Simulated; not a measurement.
# CrSe2: one candidate structure

Where does CrSe2 go from the start given, structure listed in a database for this formula (P-3m1, No. 164)?

Method: DFT PBE, scalar-relativistic, plane waves, PAW.

## (1) The system as given

Symmetry: P-3m1, No. 164, trigonal system. Conventional cell: a = 3.528 Å, b = 3.528 Å, c = 5.773 Å, α = 90.00°, β = 90.00°, γ = 120.00°. Around Cr (site symmetry -3m) lie 6 Se at 2.49 Å. Se (site symmetry 3m) has 3 Cr at 2.49 Å as nearest neighbours.

As a file:

```cif
data_structure
_symmetry_space_group_name_H-M 'P 1'
_symmetry_Int_Tables_number 1
_cell_length_a 3.5281
_cell_length_b 3.5281
_cell_length_c 5.7730
_cell_angle_alpha 90.000
_cell_angle_beta 90.000
_cell_angle_gamma 120.000
_cell_volume 62.23
loop_
_atom_site_label
_atom_site_type_symbol
_atom_site_fract_x
_atom_site_fract_y
_atom_site_fract_z
_atom_site_occupancy
Cr1 Cr 0.00000 0.00000 0.00000 1
Se1 Se 0.66667 0.33333 0.75285 1
Se2 Se 0.33333 0.66667 0.24715 1
```

## (2) A first look at the start

File input.yaml:

```yaml
crystal:
  lattice:
    - [3.5280658036, 0.0, 0.0]
    - [-1.7640329018, 3.0553946121, 0.0]
    - [0.0, 0.0, 5.7730268628]
  atoms:
    - { symbol: Cr, position: [0.0, 0.0, 0.0], spin: 3.0 }
    - { symbol: Se, position: [0.66666667, 0.33333333, 0.75285101] }
    - { symbol: Se, position: [0.33333333, 0.66666667, 0.24714899] }
basis:
  ecutwfc: 420
kpoints:
  mp_grid: { grid: [6, 6, 4] }
hamiltonian:
  xc: pbe
scf:
  occupations: { method: gaussian, width: 0.1 }
  lower_state_search: "off"
output:
  forces: true
  stress: true
  eigenvalues: true
  populations: true
magnetization:
  spin_polarized: true
```

Launch:

```console
dft run input.yaml --threads 1 --pin off --max-ram 2560MiB --backend cpu --events-out ev --progress --plain --runs-dir out
```

Standard output, shortened:

```text
[...]
SCF converged after 16 iterations
an eigenvalue changed by more than its tolerance at an iteration that met the thresholds in force, so the SCF went on 2 times, its first undamped step at iteration 14: the last check found none over its tolerance
Magnetization: 2.2084 μB (24.1042 up, 21.8958 down)
Absolute magnetization: 3.1490 μB (∫|ρ↑−ρ↓|, with the PAW one-centre terms)
Spin contamination: 0.2426 ħ² per cell (⟨S²⟩ above its minimum at these occupations)
Per-site moments (μB) at R_I (Å): [(2.4167899798063455, 1.0258597686438078), (-0.16940076440737442, 1.0258597686438078), (-0.16940076440737442, 1.025859768643808)]
Free energy (F): -14317.278941 eV
[...]
E sigma→0 (E₀):  -14317.275058 eV
Entropy (-TS):   -0.007766 eV (-2.589 meV/atom)
Fermi energy:    9.682496 eV
[...]
--- Forces (eV/Å), atoms counted from 1 ---
  atom   1  Cr     0.00000000     0.00000000     0.00000000
  atom   2  Se    -0.00000000     0.00000000    -0.08062177
  atom   3  Se     0.00000000    -0.00000000     0.08062177
[...]
--- Stress (GPa, compression-positive) ---
        0.079563       0.000000      -0.000000
        0.000000       0.079563       0.000000
       -0.000000      -0.000000       0.767950
  P = ⅓ Tr σ = 0.3090 GPa (3.090 kbar)
--- Band table (eV; the first three rows and the last of 48) ---
[...]
--- Löwdin populations: 3 sites ---
  site symbol       q [e]    m [muB]
     0     Cr     13.4293     2.7174
     1     Se     16.2074    -0.2647
     2     Se     16.2074    -0.2647
  spilling = 0.003387 (of n_electrons = 46.000000)
```

It took 7.5 s on 1 thread of Arm Neoverse V2, shared host; peak memory 0.37 GiB.

Site by site:

| atom | moment in the atom's sphere (μB) | Löwdin electrons |
| --- | --- | --- |
| Cr1 | 2.42 | 13.43 |
| Se2 | -0.17 | 16.21 |
| Se3 | -0.17 | 16.21 |

The Löwdin counts miss 0.16 of the 46 electrons, which the atomic orbitals do not span, so they are no charges.

From the probe: pressure 0.3 GPa, largest force 0.08 eV/Å, gap on this mesh none (metal). By this gap the next run takes a mesh of 18×18×8.

## (3) Full relaxation

File input.yaml:

```yaml
crystal:
  lattice:
    - [3.5280658036, 0.0, 0.0]
    - [-1.7640329018, 3.0553946121, 0.0]
    - [0.0, 0.0, 5.7730268628]
  atoms:
    - { symbol: Cr, position: [0.0, 0.0, 0.0], spin: 2.66 }
    - { symbol: Se, position: [0.66666667, 0.33333333, 0.75285101], spin: -0.19 }
    - { symbol: Se, position: [0.33333333, 0.66666667, 0.24714899], spin: -0.19 }
basis:
  ecutwfc: 420
kpoints:
  mp_grid: { grid: [18, 18, 8] }
hamiltonian:
  xc: pbe
scf:
  occupations: { method: gaussian, width: 0.1 }
output:
  forces: true
  stress: true
  eigenvalues: true
  populations: true
magnetization:
  spin_polarized: true
relax:
  adjacent_minimum: "off"
  f_tol: 0.01
  max_steps: 80
  cell: { stress_tol: 0.05 }
```

Launch:

```console
dft run input.yaml --threads 1 --pin off --max-ram 2560MiB --backend cpu --events-out ev --progress --plain --runs-dir out
```

Standard output:

```text
Warning: RAYON_NUM_THREADS=1 ignored (pool sized by the plan → 1); use --threads N
Engine: dft, aarch64-unknown-linux-gnu
Pseudopotentials: kind: paw
Pseudopotential: Cr, paw, valence charge 14, recommended cutoff 420 eV (normal), Cr.paw
Pseudopotential: Se, paw, valence charge 16, recommended cutoff 420 eV (normal), Se.paw
Functional definition: PBE
  parameter kappa = 0.804
  parameter beta = 0.06672455060314922
  exchange = pbe_x(kappa = kappa, mu = beta*pi^2/3)
  correlation = pbe_c(beta = beta)
Crystal: 3 atoms, lattice volume = 62.231 Å³
Basis set: ecut = 420 eV, 1213 PW (Γ), exchange–correlation on 48×48×80 points (8 copies of the dense FFT grid, shifted against one another)
Bands: 30, of which v1, the nominal top of the filled ones, is band 23 counted from 1 (22 counted from 0)
Symmetry: 12 space group operations
Space group: P-3m1 (ITA 164), of the structure as read, at distance tolerance 4.0e-5 Å
Magnetic group: BNS 164.85 (UNI 1315), of the structure as read, at distance tolerance 4.0e-5 Å
k-points: 266 of 2592
Non-local potential: Cr, projectors of the file, l = 0: 3, l = 1: 2, l = 2: 3, l = 3: 1
Non-local potential: Se, projectors of the file, l = 0: 2, l = 1: 2, l = 2: 3, l = 3: 1
PAW form: soft (Blöchl's): semilocal exchange-correlation on the pseudo side does not see the compensation charge
PAW one-centre angular grid: Cr, 590 points (default); XC on 64 Gauss nodes
PAW one-centre angular grid: Se, 590 points (default); XC on 64 Gauss nodes
Initial density: superposition of atomic densities (chi_scale 0.1, normalization cell, long waves kept (reshape's long-wave potential 0.06 eV rms))
Starting moments: Σ|m| = 3.04 μB on 3 of 3 sites
Initial wavefunctions: pseudopotential atomic-orbital guess
Functional: x = pbe(κ = 0.804, μ = 0.2195149727645171), c = pbe(β = 0.06672455060314922)
SCF iter   1: F=—  HF=-14317.671844 eV  |F-HF|=—  |Δ(HF+E_count)|=         —  Δρ=2.56e-2 (↑2.32e-2 ↓2.56e-2)  dr2=2.52e0  dr2_m=9.95e-2  M=2.244 μB ∫|m|=2.820 μB  β_m=0.30  ethr=3.10e-3  ⟨swp⟩=4.9  Hψ=56461  notcnv=0
Mixer restart at iter 1: flushing history
preconditioner: auto → Kerker (q_TF=auto, 2.594 Å⁻¹)  [metal: Δε(μ)=0.001 eV  Ē_g=9.125 eV  σ=0.100 eV  W_gap=0.00  n_scr=22 (ndim 8)  ℏωp=20.0 eV  f_vac=0.020  D(μ)=1.79/eV (n_scr^D=10)]
spin=Collinear: Kerker preconditioning applied to the charge; magnetization (m = ρ↑ − ρ↓) channel mixes plain (no charge-response kernel on spin).
SCF iter   2: F=—  HF=-14317.427877 eV  |F-HF|=—  |Δ(HF+E_count)|=   2.44e-1  Δρ=2.03e-2 (↑1.81e-2 ↓2.03e-2)  dr2=1.65e0  dr2_m=6.42e-2  M=2.245 μB ∫|m|=2.865 μB  β_m=0.61  ethr=3.10e-3  ⟨swp⟩=2.0  Hψ=22712  notcnv=0  defer=1143
SCF iter   3: F=—  HF=-14317.236514 eV  |F-HF|=—  |Δ(HF+E_count)|=   1.91e-1  Δρ=5.64e-3 (↑3.59e-3 ↓5.64e-3)  dr2=9.10e-2  dr2_m=1.10e-3  M=2.227 μB ∫|m|=3.027 μB  β_m=0.66  ethr=3.10e-3  ⟨swp⟩=2.1  Hψ=21997  notcnv=0  defer=1150
SCF iter   4: F=—  HF=-14317.272345 eV  |F-HF|=—  |Δ(HF+E_count)|=         —  Δρ=4.19e-3 (↑3.04e-3 ↓4.19e-3)  dr2=2.49e-2  dr2_m=4.40e-3  M=2.222 μB ∫|m|=3.134 μB  β_m=0.66  ethr=1.98e-4  ⟨swp⟩=2.1  Hψ=25440  notcnv=0  defer=1132
Mixer restart at iter 4: flushing history
SCF iter   5: F=—  HF=-14317.271493 eV  |F-HF|=—  |Δ(HF+E_count)|=   8.53e-4  Δρ=2.30e-3 (↑1.46e-3 ↓2.30e-3)  dr2=1.20e-2  dr2_m=6.96e-4  M=2.218 μB ∫|m|=3.142 μB  β_m=0.83  ethr=5.42e-5  ⟨swp⟩=1.0  Hψ=16732  notcnv=0  defer=1132
SCF iter   6: F=—  HF=-14317.271244 eV  |F-HF|=—  |Δ(HF+E_count)|=   2.49e-4  Δρ=2.08e-3 (↑2.08e-3 ↓6.28e-4)  dr2=5.55e-3  dr2_m=3.93e-4  M=2.225 μB ∫|m|=3.172 μB  β_m=0.68  ethr=2.62e-5  ⟨swp⟩=2.0  Hψ=22759  notcnv=0  defer=1132
SCF iter   7: F=—  HF=-14317.271490 eV  |F-HF|=—  |Δ(HF+E_count)|=   2.46e-4  Δρ=5.31e-4 (↑5.31e-4 ↓5.30e-4)  dr2=2.06e-3  dr2_m=5.84e-6  M=2.221 μB ∫|m|=3.166 μB  β_m=0.84  ethr=1.21e-5  ⟨swp⟩=2.0  Hψ=18642  notcnv=0  defer=1130
SCF iter   8: F=—  HF=-14317.271830 eV  |F-HF|=—  |Δ(HF+E_count)|=   3.41e-4  Δρ=1.92e-4 (↑1.92e-4 ↓1.90e-4)  dr2=4.93e-4  dr2_m=2.28e-7  M=2.223 μB ∫|m|=3.163 μB  β_m=0.92  ethr=4.48e-6  ⟨swp⟩=2.0  Hψ=19613  notcnv=0  defer=1130
SCF iter   9: F=—  HF=-14317.271889 eV  |F-HF|=—  |Δ(HF+E_count)|=   5.86e-5  Δρ=6.12e-4 (↑6.12e-4 ↓2.17e-4)  dr2=4.50e-4  dr2_m=2.63e-5  M=2.219 μB ∫|m|=3.158 μB  β_m=0.84  ethr=1.07e-6  ⟨swp⟩=3.0  Hψ=28776  notcnv=0  defer=1128
SCF iter  10: F=—  HF=-14317.271933 eV  |F-HF|=—  |Δ(HF+E_count)|=   4.35e-5  Δρ=2.49e-4 (↑2.49e-4 ↓7.32e-5)  dr2=6.60e-5  dr2_m=4.88e-6  M=2.220 μB ∫|m|=3.160 μB  β_m=0.92  ethr=9.78e-7  ⟨swp⟩=2.7  Hψ=28244  notcnv=0  defer=1128
SCF iter  11: F=—  HF=-14317.271942 eV  |F-HF|=—  |Δ(HF+E_count)|=   9.30e-6  Δρ=1.27e-5 (↑1.27e-5 ↓1.19e-5)  dr2=5.25e-7  dr2_m=6.46e-9  M=2.221 μB ∫|m|=3.161 μB  β_m=0.96  ethr=1.43e-7  ⟨swp⟩=2.0  Hψ=22054  notcnv=0  defer=1128
SCF iter  12: F=—  HF=-14317.271942 eV  |F-HF|=—  |Δ(HF+E_count)|=   6.40e-7  Δρ=1.03e-5 (↑1.03e-5 ↓5.47e-6)  dr2=2.28e-7  dr2_m=6.50e-9  M=2.220 μB ∫|m|=3.161 μB  β_m=0.98  ethr=1.14e-9  ⟨swp⟩=2.0  Hψ=20376  notcnv=0  defer=1128
SCF iter  13: F=—  HF=-14317.271943 eV  |F-HF|=—  |Δ(HF+E_count)|=   1.53e-7  Δρ=3.45e-6 (↑3.45e-6 ↓1.73e-6)  dr2=1.79e-8  dr2_m=8.54e-10  M=2.221 μB ∫|m|=3.161 μB  β_m=0.99  ethr=4.95e-10  ⟨swp⟩=2.0  Hψ=20121  notcnv=0  defer=1128
SCF iter  14: F=-14317.271943 eV  HF=-14317.271943 eV  |F-HF|=8.79e-9  |Δ(HF+E_count)|=   3.33e-9  Δρ=2.23e-6 (↑2.23e-6 ↓9.90e-7)  dr2=9.59e-9  dr2_m=2.49e-10  M=2.221 μB ∫|m|=3.161 μB  ethr=3.90e-11  ⟨swp⟩=7.6  Hψ=63166  notcnv=0
SCF 1 converged in 14 iterations: F = -14317.271943 eV  dr2 = 9.59e-9
relax step   1: F+E_penalty+E_count = -14317.27194263 eV  Δ(F+E_penalty+E_count) = +0.000e0 eV  max|allowed force component| = 9.601e-2 eV/Å  Δτ_max = 0.0000 Å  P = +0.358 GPa  Ω = 62.231 Å³  (14 SCF iters, dr2 threshold 1.00e-7 eV, accepted)
[... 16 lines left out ...]
relax step   2: F+E_penalty+E_count = -14317.27378950 eV  Δ(F+E_penalty+E_count) = -1.847e-3 eV  max|allowed force component| = 5.056e-2 eV/Å  Δτ_max = 0.0150 Å  P = +0.060 GPa  Ω = 61.980 Å³  energy of the carried Pulay correction = +4.107e-5 eV  (8 SCF iters, dr2 threshold 3.00e-7 eV, accepted)
[... 14 lines left out ...]
relax step   3: F+E_penalty+E_count = -14317.27468472 eV  Δ(F+E_penalty+E_count) = -8.952e-4 eV  max|allowed force component| = 6.674e-3 eV/Å  Δτ_max = 0.0150 Å  P = -0.027 GPa  Ω = 62.601 Å³  energy of the carried Pulay correction = -6.016e-5 eV  (9 SCF iters, dr2 threshold 1.60e-7 eV, accepted)
[... 14 lines left out ...]
relax step   4: F+E_penalty+E_count = -14317.27472763 eV  Δ(F+E_penalty+E_count) = -4.291e-5 eV  max|allowed force component| = 4.764e-4 eV/Å  Δτ_max = 0.0031 Å  P = -0.009 GPa  Ω = 62.708 Å³  energy of the carried Pulay correction = -7.752e-5 eV  (9 SCF iters, dr2 threshold 7.86e-9 eV, accepted)
[... 14 lines left out ...]
relax step   5: F+E_penalty+E_count = -14317.27483023 eV  Δ(F+E_penalty+E_count) = -1.026e-4 eV  max|allowed force component| = 5.047e-4 eV/Å  Δτ_max = 0.0000 Å  P = -0.006 GPa  Ω = 62.708 Å³  stress off target by 1.88e-2 GPa  SCF on the basis re-selected at this cell (its energy is not comparable with the rows above)  (10 SCF iters)
basis re-selected at this cell: Δ(F+E_penalty+E_count) = -1.026e-4 eV, ΔP = +0.003 GPa vs the last step (what re-selecting the basis moved, of the pressure what is left beyond the Pulay correction that the steps carried, after the strain that the cell walked since its last selection, with what the two solves' SCF thresholds leave and, on support functions, any second-order correction that the steps lacked; it is no measure of the basis error at this ecutwfc). This SCF's stress stands 1.88e-2 GPa from its target on what of the cell is left free (relax.cell.stress_tol is 5.00e-2 GPa) and its largest allowed force component is 5.05e-4 eV/Å (relax.f_tol is 1.00e-2 eV/Å): within both
SCF converged after 10 iterations
Magnetization: 2.2183 μB (24.1092 up, 21.8908 down)
Absolute magnetization: 3.1413 μB (∫|ρ↑−ρ↓|, with the PAW one-centre terms)
Spin contamination: 0.2429 ħ² per cell (⟨S²⟩ above its minimum at these occupations)
Per-site moments (μB) at R_I (Å): [(2.4183713366719393, 1.0277341932777166), (-0.16561800457567097, 1.0277341932777169), (-0.16561800457567108, 1.0277341932777166)]
Free energy (F): -14317.274830 eV
Harris-Foulkes:  -14317.274830 eV  (|F-HF|=7.28e-12)
Internal energy: -14317.265253 eV  (E = F + TS)
E sigma→0 (E₀):  -14317.270042 eV
Entropy (-TS):   -0.009577 eV (-3.192 meV/atom)
Fermi energy:    9.564410 eV
--- Per-component energies (eV) ---
  E_band       = -988.736406
  E_kinetic    = 577.618297
  E_local      = -6694.717315  (includes V_loc(G=0)·N_el)
  E_nonlocal   = -1109.452665
  E_hartree    = 3207.552487
  E_xc         = -346.909752
  E_vxc        = -372.895574  (∫ρ·V_xc dr)
  E_paw        = -5019.749073  (= ΣΔE_a)
  E_vpaw       = 195.606758  (= ΣTr[D̂ρ^β])
  E_aug_tail   = -0.000793  (compensation charges beyond the density's cutoff)
  E_ewald      = -4931.606439
  E_smearing   = -0.009577  (= −TS)
  E_closure    = -0.000000  (closes the sum)
  Σ components = -14317.274830   (vs F -14317.274830, Δ=0.00e0)
--- Forces (eV/Å), atoms counted from 1 ---
  atom   1  Cr     0.00000000     0.00000000     0.00000000
  atom   2  Se     0.00000000    -0.00000000     0.00050470
  atom   3  Se     0.00000000     0.00000000    -0.00050470
  max |Σ_I F_I| component: 1.16e-18 eV/Å
--- Stress (GPa, compression-positive) ---
       -0.018751      -0.000000      -0.000000
       -0.000000      -0.018751       0.000000
       -0.000000       0.000000       0.018688
  P = ⅓ Tr σ = -0.0063 GPa (-0.063 kbar)
--- Band table (eV; the first three rows and the last of 532) ---
  k-point 0 ↑: bands = ["-62.9804", "-37.7515", "-37.7515", "-37.7499", "-37.7499", "-37.7342", "-37.7342", "-37.7337", "-37.7337", "-37.7255", "-37.7252", "-34.3294", "-34.3254", "-34.3254", "-4.4066", "-2.7730", "4.1839", "6.7747", "6.7747", "8.4129", "8.4129", "8.7341", "10.2476", "10.3493", "10.3493", "12.3295", "12.3295", "15.3949", "15.6694", "18.7931"]
[... 3 lines left out ...]
--- Relaxed structure (4 steps of the walk, 4 accepted, 1 SCFs on fresh bases) ---
  F+E_penalty+E_count = -14317.27483023 eV   max|allowed force component| = 5.047e-4 eV/Å   (the final SCF, on the basis selected at the relaxed cell)
  cell:  # Å, volume = 62.7080 Å³
    - [3.510871829059348, 3.6293354585199245e-33, 5.736982355127639e-18]
    - [-1.755435914529674, 3.0405041933965324, -2.8684911775638198e-18]
    - [9.387510066843802e-18, 1.5256004662051847e-33, 5.874388548992366]
  atoms:
    - { symbol: Cr, position: [5.842511825336895e-35, 5.373189852278266e-35, -4.636507688359277e-69] }
    - { symbol: Se, position: [0.6666666666666665, 0.33333333333333326, 0.7533879933880594] }
    - { symbol: Se, position: [0.33333333333333326, 0.6666666666666665, 0.2466120066119406] }
--- Löwdin populations: 3 sites ---
  site symbol       q [e]    m [muB]
     0     Cr     13.4287     2.7139
     1     Se     16.2072    -0.2581
     2     Se     16.2072    -0.2581
  spilling = 0.003412 (of n_electrons = 46.000000)
```

Wall time 4.6 min (1 thread of Arm Neoverse V2, shared host); peak memory 0.91 GiB.

Step by step:

| step | energy from step 1 (eV/cell) | largest force component (eV/Å) | pressure (GPa) | volume (Å³) |
| --- | --- | --- | --- | --- |
| 1 | 0.0000 | 0.0960 | 0.36 | 62.23 |
| 2 | -0.0018 | 0.0506 | 0.06 | 61.98 |
| 3 | -0.0027 | 0.0067 | -0.03 | 62.60 |
| 4 | -0.0028 | 0.0005 | -0.01 | 62.71 |
| 5 | -0.0029 | 0.0005 | -0.01 | 62.71 |

Step 1 is the start. Step 5 repeats the geometry before it on a plane-wave basis chosen anew for that cell, so its energy need not be comparable with the rows above.

|  | before | after | change |
| --- | --- | --- | --- |
| a (Å) | 3.528 | 3.511 | -0.5 % |
| b (Å) | 3.528 | 3.511 | -0.5 % |
| c (Å) | 5.773 | 5.874 | +1.8 % |
| volume (Å³/atom) | 20.74 | 20.90 | +0.8 % |
| shortest distance (Å) | 2.487 | 2.491 | +0.2 % |
| space group (0.01 Å) | P-3m1 | P-3m1 | same |

The run keeps the 12 symmetry operations of the start, so it could not have lowered the symmetry.

By site:

| atom | moment in the atom's sphere (μB) | Löwdin electrons |
| --- | --- | --- |
| Cr1 | 2.42 | 13.43 |
| Se2 | -0.17 | 16.21 |
| Se3 | -0.17 | 16.21 |

The Löwdin counts miss 0.16 of the 46 electrons, which the atomic orbitals do not span, so they are no charges.

## (4) Results

Formation energies count from the elements, computed with the same settings in runs not shown here.

```
                          quantity                                                                       value
                              cell  a = 3.511 Å, b = 3.511 Å, c = 5.874 Å, α = 90.00°, β = 90.00°, γ = 120.00°
                       space group                                                             P-3m1 (No. 164)
                            volume                                                               20.90 Å³/atom
                   gap on the mesh                                                                none (metal)
formation energy from the elements                                                              -0.454 eV/atom
                    largest moment                                                                     2.42 μB
```

**Reading.** The space group stayed P-3m1, and from the first guess the volume went from 20.74 to 20.90 Å³/atom. With -0.45 eV/atom it lies under the elements, which doesn't yet make it stable against other compounds of them. Layers here are held mostly by dispersion, which this level lacks, so their spacing and the stiffness across them are unreliable there.
